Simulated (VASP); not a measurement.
# Find the fault: SnSe₂, transport in the constant relaxation-time approximation

SnSe₂, P-3m1 (no. 164), 3 atoms in the cell. PBE, Boltzmann transport, constant relaxation time; PAW potentials Sn_d, Se (PBE set).

VASP stops with «Failed to open phelel_params.hdf5. Please check if the file is present in the current path».

The input:

INCAR:
```
SYSTEM = SnSe2
ALGO = Normal ; EDIFF = 1E-8
EFERMI = MIDGAP ; ELPH_FERMI_NEDOS = 2001
ELPH_ISMEAR = -24 ; ELPH_MODE = TRANSPORT
ELPH_NBANDS = 21 ; ELPH_SCATTERING_APPROX = SERTA
ELPH_SELFEN_CARRIER_DEN = -5e19 -5e18 5e18 5e19 ; ELPH_SELFEN_TEMPS = 200 300 400 600 800
ENCUT = 390 ; GGA = PE
ISMEAR = 0 ; KPAR = 4
LASPH = .TRUE. ; LCHARG = .FALSE.
LREAL = .FALSE. ; LWAVE = .FALSE.
NELM = 100 ; PREC = Accurate
SIGMA = 0.01 ; TRANSPORT_NEDOS = 2001
TRANSPORT_RELAXATION_TIME = 1E-14
```

KPOINTS:
```
Automatic mesh
0
Gamma
  6 6 3
  0 0 0
```

KPOINTS_ELPH:
```
Automatic mesh
0
Gamma
  20 20 11
  0 0 0
```

POSCAR:
```
SnSe2
1.0
    3.8110000000      0.0000000000      0.0000000000
   -1.9055000000      3.3004228138      0.0000000000
    0.0000000000      0.0000000000      6.1360000000
Sn Se
1 2
Direct
    0.0000000000      0.0000000000      0.0000000000
    0.6666666667      0.3333333333      0.7510000000
    0.3333333333      0.6666666667      0.2490000000
```

Commands:
```
cat potpaw_PBE.64/Sn_d/POTCAR potpaw_PBE.64/Se/POTCAR > POTCAR
mpirun -np 4 vasp_std > vasp.out
```

## Answer

Cause: SERTA without the electron-phonon potential. SERTA takes scattering from computed electron-phonon couplings, which an earlier supercell calculation has to supply.

Changes that mend it:
```
- ELPH_SCATTERING_APPROX = SERTA
+ ELPH_SCATTERING_APPROX = CRTA
```

Timing: 3 timed runs behind this (inputs of 3 atoms; 1 unconverged or failed) lasted 8.4 s to 72 min of wall time each, on 4 MPI ranks of Intel Xeon 6975P-C (Granite Rapids). Of these: PBE relaxation, 72 min. The hosts were shared, so the times are rough.
